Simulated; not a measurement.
**Structure search for MnGa₄**

Theory: DFT PBE, scalar-relativistic, plane waves, PAW. Settings: cutoff 420 eV, Γ-centred meshes spaced at most about 0.3 Å⁻¹, and about 0.25 Å⁻¹ or finer for metals (2π included), Gaussian smearing. Spin is collinear.

The zero of energy is the elements' standard structures at the same level; no fitted shifts are applied.

These are static total energies at zero pressure. The comparison covers the computed candidates alone. The magnetic state reached may not be the lowest.

Invented guesses and database cells were relaxed alike, and ends that match in structure, energy and magnetic state were merged. ΔE counts from the first row. Coordination counts all near atoms (those within 1.25 times the shortest distance at each site; a plus sign parts nearer from farther groups; a slash parts the counts of unlike sites). The ends were matched against large subsets of the Crystallography Open Database and the Materials Project, so a missing match doesn't prove that a structure is unreported.

```csv
#,reached from,type and space group,atoms,Å³/atom,coordination,ΔE (meV/atom),gap on mesh (eV),moments,in databases,checks
1,a Materials Project cell,Im-3m (No. 229),5,17.5,"Mn 8, Ga 2+6",0,0.00,"parallel, 0.7 μB",Materials Project,no imaginary mode at Γ (other wave vectors untested)
2,random cell,P-3m1 (No. 164),5,20.4,"Mn 8, Ga 2+3/6+3",275,0.00,"parallel, 2.6 μB",no match,-
3,random cell,P4/mmm (No. 123),5,20.7,"Mn 2+8, Ga 3+2",583,0.00,"parallel, 4.2 μB",no match,-
4,random cell,P6/mmm (No. 191),5,25.9,"Mn 2, Ga 6/2+6",735,0.00,"parallel, 3.9 μB",no match,-
```

The lowest: Space group Im-3m (No. 229), cubic, a = 5.596 Å. Mn has 8 Ga at 2.42 Å; Ga has 2 Mn at 2.42 Å and 6 Ga at 2.80 Å. Its energy over the elements is −0.16 eV/atom. Whether it is stable depends on the other phases of the system, which aren't compared here. Materials Project cells can be hypothetical, and an observed structure of this formula, if there is one, may be missing.

```xyz
5
Lattice="-2.7981 2.7981 2.7981 2.7981 -2.7981 2.7981 2.7981 2.7981 -2.7981" Properties=species:S:1:pos:R:3 pbc="T T T"
Mn    0.0000    0.0000    0.0000
Ga    1.3991    1.3991   -1.3991
Ga    1.3991   -1.3991    1.3991
Ga   -1.3991    1.3991    1.3991
Ga    1.3991    1.3991    1.3991
```

The second: Space group P-3m1 (No. 164), trigonal, a = 4.007 Å, c = 7.322 Å. Mn has 8 Ga at 2.45–2.54 Å; around Ga on its first site lie 3 Mn at 2.54 Å, 3 Ga at 2.71 Å and 3 Ga at 3.11 Å; Ga on its second site has 1 Ga at 2.42 Å, 1 Mn at 2.45 Å and 3 Ga at 2.71 Å. Counting all near atoms, the first has Mn 8, Ga 2+6 and the second has Mn 8, Ga 2+3/6+3. Cells relaxed within their symmetry can be saddle points.

```cif
data_structure
_symmetry_space_group_name_H-M 'P-3m1'
_symmetry_Int_Tables_number 164
_cell_length_a 4.0066
_cell_length_b 4.0066
_cell_length_c 7.3215
_cell_angle_alpha 90.000
_cell_angle_beta 90.000
_cell_angle_gamma 120.000
_cell_volume 101.79
loop_
_atom_site_label
_atom_site_type_symbol
_atom_site_symmetry_multiplicity
_atom_site_Wyckoff_symbol
_atom_site_fract_x
_atom_site_fract_y
_atom_site_fract_z
_atom_site_occupancy
Mn1 Mn 1 a 0.00000 0.00000 0.00000 1
Ga1 Ga 2 d 0.33333 0.66667 0.14207 1
Ga2 Ga 2 c 0.00000 0.00000 0.33474 1
```

Some types were kept out of the candidates beforehand, so the set may lack a known form.
